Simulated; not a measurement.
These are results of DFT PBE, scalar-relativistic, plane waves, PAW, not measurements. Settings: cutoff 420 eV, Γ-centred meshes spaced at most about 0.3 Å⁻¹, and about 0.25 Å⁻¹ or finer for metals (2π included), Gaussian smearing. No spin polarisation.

Each guess is relaxed in cell and atoms at zero pressure, on a coarse mesh first where it starts far from rest and then on a converged one. The steps can't lower the symmetry of the start, but it can rise. Energies are static (0 K, no zero-point motion).

Two unrelaxed guesses for PtS2:

A.

```xyz
6
Lattice="4.4489 0.0000 0.0000 0.0000 8.0911 0.0000 0.0000 0.0000 4.1977" Properties=species:S:1:pos:R:3 pbc="T T T"
Pt    2.2244    0.0000    2.0989
Pt    0.0000    4.0455    2.0989
S     1.5662    2.1777    2.0989
S     2.8826    5.9134    2.0989
S     3.7907    1.8678    2.0989
S     0.6582    6.2232    2.0989
```

B.

```xyz
6
Lattice="4.6397 0.0000 0.0000 0.0000 4.6397 0.0000 0.0000 0.0000 6.9431" Properties=species:S:1:pos:R:3 pbc="T T T"
Pt    0.0000    0.0000    0.0000
Pt    2.3198    2.3198    3.4716
S     3.4798    3.4798    5.2073
S     1.1599    1.1599    5.2073
S     3.4798    1.1599    1.7358
S     1.1599    3.4798    1.7358
```

Question: Where do they end, and which end is lower?

Answer: A ends lower, by 129 meV/atom. A: Pbam at 25.2 Å³/atom → Cmmm at 19.1 Å³/atom; B: P4_2/nnm at 24.9 Å³/atom → Pn-3m (anti-cuprite type) at 23.5 Å³/atom. Counting S atoms around Pt (those within 1.25 times the shortest such distance or 1.15 times the sum of covalent radii), the end of A and the end of B both have Pt 4. End of A. Conventional cell: a = 5.203 Å, b = 8.171 Å, c = 2.692 Å. Around Pt lie 4 S at 2.42 Å and 2 Pt at 2.69 Å; S has 2 Pt at 2.42 Å and 4 S at 2.60–2.69 Å. End of B. Conventional cell: a = 5.205 Å. Pt has 4 S at 2.25 Å; S has 2 Pt at 2.25 Å.

Ends held by symmetry can be saddle points. Neither end is the lowest form computed: that has the cadmium iodide type, space group P-3m1 (No. 164), is reached from a cell as deposited in COD and lies 0.69 eV/atom below the better end. Even the lowest of the cells shown lies +0.32 eV/atom against the elements. These runs have no spin–orbit coupling, which can matter for Pt. Some structure types and database cells were kept out of the candidates from the start, so a known form may be missing.
